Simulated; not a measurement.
## All-electron card of LiPb

```
Li Pb
1.0
     3.52200    0.00000    0.00000
     0.00000    3.52200    0.00000
     0.00000    0.00000    3.52200
Li Pb
1 1
Direct
  0.50000 0.50000 0.50000
  0.00000 0.00000 0.00000
```

Atom numbers follow the list: Li1, Pb2.

The cell is COD entry 1522614, as deposited and not checked against the literature; nothing was relaxed. It is an old determination, and later ones may differ.

No spin–orbit coupling, which matters for the heavy atoms here.

Methods: DFT, PBE, all-electron LAPW, scalar-relativistic; DFT, PBE, PAW with the program's default frozen-core files, scalar-relativistic.

For LAPW: a Γ-centred 10×10×10 k mesh, Fermi–Dirac smearing of 0.03 eV, basis error target 0.5 meV/atom, no spin polarisation. PAW takes a cutoff of 420 eV at this cell. The runs share mesh, smearing and spin set-up. Values come from LAPW unless marked.

* Pressure at this cell: 1.36 GPa
* Band gap: none: with an odd electron count and no spin polarisation the bands can't all be full, a metal in this set-up (spin order or a larger cell could open a gap)
* Density of states at the Fermi level (0.2 eV bin): 0.58 states/eV per cell
* Löwdin charges (with 0.07 e of the cell spilling out of the atomic basis, so their sizes and signs hang on that basis): Li1 0.67, Pb2 -0.59 e
* Bader charges (from the PAW run): Li1 +0.84, Pb2 -0.84 e
* Volume per atom: 21.84 Å³

Run times: of two timed runs behind this (inputs of 2 atoms), the shorter needed 12 s of wall time and the longer 16 s, on one thread (processor not recorded). Launch command: `dft run input.yaml --threads 1 --pin off --max-ram 2048MiB --backend cpu --events-out ev --progress --plain --runs-dir out`. The program was a development build.
